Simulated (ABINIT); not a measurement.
# HgS (F-43m) in ABINIT: a series of runs

One crystal, HgS, is run at these levels: PBE; tasks: single point.

All numbers are computed with ABINIT 10.8.3 (patched build); they aren't measurements. Logs are shortened: lines on timing, memory, paths and dates and some standing lists are left out, and cuts for length are marked. The log counts tension as positive stress, the text compression.

## (1) Starting point

Symmetry: F-43m, No. 216, cubic system. The conventional cell has a = 5.852 Å, b = 5.852 Å, c = 5.852 Å, α = 90.00°, β = 90.00°, γ = 90.00°. Hg (site symmetry -43m) has 4 S at 2.53 Å as nearest neighbours. S (site symmetry -43m) is surrounded by 4 Hg at 2.53 Å.

Measurements of this composition are mostly on another form, of space group No. 152.

## (2) Single point, PBE

The input, run.abi:

```
pp_dirpath "./"
pseudos "Hg.GGA_PBE-JTH.xml, S.GGA_PBE-JTH.xml"

acell 4.1377767515 4.1377767515 4.1377767515 Angstrom
rprim
     0.0000000000     0.7071067812     0.7071067812
     0.7071067812     0.0000000000     0.7071067812
     0.7071067812     0.7071067812     0.0000000000
ntypat 2
znucl 80 16
natom 2
typat 1 2
xred
     0.0000000000     0.0000000000     0.0000000000
     0.7500000000     0.7500000000     0.7500000000

ecut 20.0
pawecutdg 40.0

kptopt 1
ngkpt 3 3 3
nshiftk 1
shiftk 0.0 0.0 0.0

ixc 11

nband 13
occopt 3
tsmear 0.00183747

nstep 100
tolvrs 1.0e-9

iomode 3
prtwf 0
prteig 0
prtebands 0
enunit 2
prtden 1
prtvha 1
prtvclmb 1
prtpot 1
```

Potentials or basis: JTH PAW PBE v2.0.

On the command line:

```bash
> abinit run.abi > log 2>&1
```

run.abo:

```text
.Version 10.8.3 of ABINIT
 Symmetries : space group F-4 3 m (#216); Bravais cF (face-center cubic)
================================================================================
 Values of the parameters that define the memory need of the present run
     intxc =       0    ionmov =       0      iscf =      17    lmnmax =      18
     lnmax =       6     mgfft =      32  mpssoang =       3    mqgrid =    3001
     natom =       2  nloc_mem =       2    nspden =       1   nspinor =       1
    nsppol =       1      nsym =      24    n1xccc =       1    ntypat =       2
    occopt =       3   xclevel =       2
       mpw =        1464          nfft =       32768          nkpt =           4
 PAW method is used; the additional fine FFT grid is defined by:
   mgfftf=        48    nfftf =    110592
================================================================================
================================================================================

--------------------------------------------------------------------------------
------------- Echo of variables that govern the present computation ------------
--------------------------------------------------------------------------------
 -outvars: echo values of preprocessed input variables --------
            acell      7.8192648305E+00  7.8192648305E+00  7.8192648305E+00 Bohr
              amu      2.00590000E+02  3.20660000E+01
             ecut      2.00000000E+01 Hartree
           enunit           2
              ixc          11
         kptrlatt        3    0    0      0    3    0      0    0    3
          kptrlen      2.34577945E+01
            natom           2
            nband          13
            ngfft          32      32      32
          ngfftdg          48      48      48
             nkpt           4
            nstep         100
             nsym          24
           ntypat           2
           occopt           3
        pawecutdg      4.00000000E+01 Hartree
         pawxcdev           0
        prtebands           0
           prteig           0
           prtpot           1
         prtvclmb           1
           prtvha           1
            prtwf           0
            rprim      0.0000000000E+00  7.0710678120E-01  7.0710678120E-01
                       7.0710678120E-01  0.0000000000E+00  7.0710678120E-01
                       7.0710678120E-01  7.0710678120E-01  0.0000000000E+00
          spgroup         216
           tolvrs      1.00000000E-09
           tsmear      1.83747000E-03 Hartree
            typat      1  2
           useylm           1
           xangst      0.0000000000E+00  0.0000000000E+00  0.0000000000E+00
                       4.3887750001E+00  4.3887750001E+00  4.3887750001E+00
            xcart      0.0000000000E+00  0.0000000000E+00  0.0000000000E+00
                       8.2935827785E+00  8.2935827785E+00  8.2935827785E+00
             xred      0.0000000000E+00  0.0000000000E+00  0.0000000000E+00
                       7.5000000000E-01  7.5000000000E-01  7.5000000000E-01
            znucl       80.00000   16.00000

================================================================================

 chkinp: Checking input parameters for consistency.

================================================================================
== DATASET  1 ==================================================================

--- !DatasetInfo
iteration_state: {dtset: 1, }
dimensions: {natom: 2, nkpt: 4, mband: 13, nsppol: 1, nspinor: 1, nspden: 1, mpw: 1464, }
cutoff_energies: {ecut:  20.0, pawecutdg:  40.0, }
electrons: {nelect:   1.80000000E+01, charge:   0.00000000E+00, occopt:   3.00000000E+00, tsmear:   1.83747000E-03, }
meta: {optdriver: 0, ionmov: 0, optcell: 0, iscf: 17, paral_kgb: 0, }
...

 Exchange-correlation functional for the present dataset will be:
  GGA: Perdew-Burke-Ernzerhof functional - ixc=11
  J.P.Perdew, K.Burke, M.Ernzerhof, PRL 77, 3865 (1996)

 Real(R)+Recip(G) space primitive vectors, cartesian coordinates (Bohr,Bohr^-1):
 R(1)=  0.0000000  5.5290552  5.5290552  G(1)= -0.0904314  0.0904314  0.0904314
 R(2)=  5.5290552  0.0000000  5.5290552  G(2)=  0.0904314 -0.0904314  0.0904314
 R(3)=  5.5290552  5.5290552  0.0000000  G(3)=  0.0904314  0.0904314 -0.0904314
 Unit cell volume ucvol=  3.3805142E+02 bohr^3
 Angles (23,13,12)=  6.00000000E+01  6.00000000E+01  6.00000000E+01 degrees

 Coarse grid specifications (used for wave-functions):

 getcut: wavevector=  0.0000  0.0000  0.0000  ngfft=  32  32  32
         ecut(hartree)=     20.000   => boxcut(ratio)=   2.03284

 Fine grid specifications (used for densities):

 getcut: wavevector=  0.0000  0.0000  0.0000  ngfft=  48  48  48
[... 61 lines left out ...]
  sigma(1 1)= -1.81924320E-04  sigma(3 2)=  0.00000000E+00
  sigma(2 2)= -1.81924320E-04  sigma(3 1)=  0.00000000E+00
  sigma(3 3)= -1.81924320E-04  sigma(2 1)=  0.00000000E+00

--- !ResultsGS
iteration_state: {dtset: 1, }
comment   : Summary of ground state results
lattice_vectors:
- [  0.0000000,   5.5290552,   5.5290552, ]
- [  5.5290552,   0.0000000,   5.5290552, ]
- [  5.5290552,   5.5290552,   0.0000000, ]
lattice_lengths: [   7.81926,    7.81926,    7.81926, ]
lattice_angles: [ 60.000,  60.000,  60.000, ] # degrees, (23, 13, 12)
lattice_volume:   3.3805142E+02
convergence: {deltae: -9.256E-11, res2:  6.531E-10, residm:  7.371E-09, diffor: null, }
etotal    :  -5.25450817E+01
entropy   :   0.00000000E+00
fermie    :   1.24798044E-01
cartesian_stress_tensor: # hartree/bohr^3
- [ -1.81924320E-04,   0.00000000E+00,   0.00000000E+00, ]
- [  0.00000000E+00,  -1.81924320E-04,   0.00000000E+00, ]
- [  0.00000000E+00,   0.00000000E+00,  -1.81924320E-04, ]
pressure_GPa:   5.3524E+00
xred      :
- [  0.0000E+00,   0.0000E+00,   0.0000E+00, Hg]
- [  7.5000E-01,   7.5000E-01,   7.5000E-01,  S]
cartesian_forces: # hartree/bohr
- [ -0.00000000E+00,  -1.82624684E-29,  -0.00000000E+00, ]
- [ -0.00000000E+00,   1.82624684E-29,  -0.00000000E+00, ]
force_length_stats: {min:   1.82624684E-29, max:   1.82624684E-29, mean:   1.82624684E-29, }
...

 Integrated electronic density in atomic spheres:
 ------------------------------------------------
 Atom  Sphere_radius  Integrated_density
    1        2.40020          9.97535857
    2        1.90380          3.54901930

================================================================================

 ----iterations are completed or convergence reached----

 Mean square residual over all n,k,spin=   14.290E-11; max=  73.712E-10
 reduced coordinates (array xred) for    2 atoms
       0.000000000000      0.000000000000      0.000000000000
       0.750000000000      0.750000000000      0.750000000000
 rms dE/dt=  1.1659E-28; max dE/dt=  0.0000E+00; dE/dt below (all hartree)
    1       0.000000000000      0.000000000000      0.000000000000
    2      -0.000000000000      0.000000000000     -0.000000000000

 cartesian coordinates (angstrom) at end:
    1      0.00000000000000     0.00000000000000     0.00000000000000
    2      4.38877500011604     4.38877500011604     4.38877500011604

 cartesian forces (hartree/bohr) at end:
    1     -0.00000000000000    -0.00000000000000    -0.00000000000000
    2     -0.00000000000000     0.00000000000000    -0.00000000000000
 frms,max,avg= 1.0543841E-29 1.8262468E-29   0.000E+00  0.000E+00  0.000E+00 h/b

 cartesian forces (eV/Angstrom) at end:
    1     -0.00000000000000    -0.00000000000000    -0.00000000000000
    2     -0.00000000000000     0.00000000000000    -0.00000000000000
 frms,max,avg= 5.4218611E-28 9.3909389E-28   0.000E+00  0.000E+00  0.000E+00 e/A
 length scales=  7.819264830483  7.819264830483  7.819264830483 bohr
              =  4.137776751500  4.137776751500  4.137776751500 angstroms
 Fermi (or HOMO) energy (hartree) =   0.12480   Average Vxc (hartree)=  -0.33391
 Eigenvalues (hartree) for nkpt=   4  k points:
 kpt#   1, nband= 13, wtk=  0.03704, kpt=  0.0000  0.0000  0.0000 (reduced coord)
  -0.36433   -0.13950   -0.13950   -0.13950   -0.10662   -0.10662    0.10590    0.12352
   0.12352    0.12352    0.34276    0.34276    0.34276
      occupation numbers for kpt#   1
   2.00000    2.00000    2.00000    2.00000    2.00000    2.00000    1.99993    1.33336
   1.33336    1.33336    0.00000    0.00000    0.00000
 prteigrs : prtvol=0 or 1, do not print more k-points.

 Fermi (or HOMO) energy (eV) =   3.39593   Average Vxc (eV)=  -9.08602
 Eigenvalues (   eV  ) for nkpt=   4  k points:
 kpt#   1, nband= 13, wtk=  0.03704, kpt=  0.0000  0.0000  0.0000 (reduced coord)
  -9.91382   -3.79596   -3.79596   -3.79596   -2.90118   -2.90118    2.88176    3.36127
   3.36127    3.36127    9.32695    9.32695    9.32695
 prteigrs : prtvol=0 or 1, do not print more k-points.

--- !EnergyTerms
iteration_state     : {dtset: 1, }
comment             : Components of total free energy in Hartree
kinetic             :  1.51484744426092E+01
hartree             :  1.16243827134449E+01
xc                  : -6.92951586576933E+00
Ewald energy        : -4.25368314042583E+01
psp_core            :  2.44972771715986E+00
local_psp           : -3.42715765421191E+01
PAW spherical_terms :  1.97052264317204E+00
internal            : -5.25448162957607E+01
'-kT*entropy'       : -2.59960781458481E-04
total_energy        : -5.25450762565422E+01
total_energy_eV     : -1.42982436534129E+03
...

--- !EnergyTermsDC
iteration_state     : {dtset: 1, }
comment             : '"Double-counting" decomposition of free energy'
band_energy         : -1.66151678322487E+00
Ewald energy        : -4.25368314042583E+01
psp_core            :  2.44972771715986E+00
xc_dc               : -1.08300829565683E+01
PAW spherical_terms :  3.38816769548442E-02
internal            : -5.25448217499368E+01
'-kT*entropy'       : -2.59960781458481E-04
total_energy_dc     : -5.25450817107183E+01
total_energy_dc_eV  : -1.42982451375699E+03
...

--- !EnergyTermsWithPAWCore
iteration_state     : {dtset: 1, }
comment             : 'Components of total free energy, including PAW core contributions'
Total energy        : -2.00219158087010E+04
Total energy DC     : -2.00219158141552E+04
Total energy (eV)   : -5.44824084455075E+05
Total energy DC (eV): -5.44824084603491E+05
...

 Cartesian components of stress tensor (hartree/bohr^3)
  sigma(1 1)= -1.81924320E-04  sigma(3 2)=  0.00000000E+00
  sigma(2 2)= -1.81924320E-04  sigma(3 1)=  0.00000000E+00
  sigma(3 3)= -1.81924320E-04  sigma(2 1)=  0.00000000E+00

-Cartesian components of stress tensor (GPa)         [Pressure=  5.3524E+00 GPa]
- sigma(1 1)= -5.35239830E+00  sigma(3 2)=  0.00000000E+00
- sigma(2 2)= -5.35239830E+00  sigma(3 1)=  0.00000000E+00
- sigma(3 3)= -5.35239830E+00  sigma(2 1)=  0.00000000E+00

== END DATASET(S) ==============================================================
================================================================================

 -outvars: echo values of variables after computation  --------
            acell      7.8192648305E+00  7.8192648305E+00  7.8192648305E+00 Bohr
           etotal     -5.2545081711E+01
            fcart     -0.0000000000E+00 -1.8262468447E-29 -0.0000000000E+00
                      -0.0000000000E+00  1.8262468447E-29 -0.0000000000E+00
            rprim      0.0000000000E+00  7.0710678120E-01  7.0710678120E-01
                       7.0710678120E-01  0.0000000000E+00  7.0710678120E-01
                       7.0710678120E-01  7.0710678120E-01  0.0000000000E+00
           strten     -1.8192432034E-04 -1.8192432034E-04 -1.8192432034E-04
                       0.0000000000E+00  0.0000000000E+00  0.0000000000E+00
           xangst      0.0000000000E+00  0.0000000000E+00  0.0000000000E+00
                       4.3887750001E+00  4.3887750001E+00  4.3887750001E+00
             xred      0.0000000000E+00  0.0000000000E+00  0.0000000000E+00
                       7.5000000000E-01  7.5000000000E-01  7.5000000000E-01
 Calculation completed.
```

Wall time 10 s (1 thread of Arm Neoverse V1, shared host); peak memory 0.11 GiB.

Results:

```yaml
Free_energy: -1429.8245 eV
Pressure: 5.4 GPa
Band_gap_on_the_k_mesh: none (metal or under the smearing width)
Valence_electrons_inside_the_program's_atomic_spheres: Hg 9.98; S 3.55
```

Caveat: the k mesh is coarse (spacing up to 0.62 Å⁻¹), so the values aren't converged. The run has no spin-orbit coupling, so splittings on Hg are missing.

## (3) Single point, PBE

Changes to run.abi since step 2:

```diff
@@ -20,3 +20,3 @@
 kptopt 1
-ngkpt 3 3 3
+ngkpt 5 5 5
 nshiftk 1
@@ -35,8 +35,5 @@
 prtwf 0
+prtden 0
 prteig 0
 prtebands 0
-enunit 2
-prtden 1
-prtvha 1
-prtvclmb 1
-prtpot 1
+enunit 1
```

Potentials or basis: JTH PAW PBE v2.0.

On the command line:

```bash
> abinit run.abi > log 2>&1
```

It took 18 s on 1 thread of Arm Neoverse V1, shared host; peak memory 0.11 GiB.

The run converged. Its results:

| Quantity | Value |
| --- | --- |
| Free energy | -1430.0091 eV |
| Pressure | 4.4 GPa |
| Band gap on the k mesh | none (metal or under the smearing width) |
| Valence electrons inside the program's atomic spheres | Hg 9.98; S 3.54 |

Levels at points of the mesh, in eV from the Fermi level:
| k point | band 7 | band 8 | band 9 | band 10 | band 11 | band 12 |
| --- | --- | --- | --- | --- | --- | --- |
| (0.00, 0.00, 0.00) | -0.49 | -0.04 | -0.04 | -0.04 | 5.96 | 5.96 |

Caveat: the k mesh is coarse (spacing up to 0.37 Å⁻¹), so the values aren't converged. Spin-orbit coupling is left out, which matters for the levels of Hg.
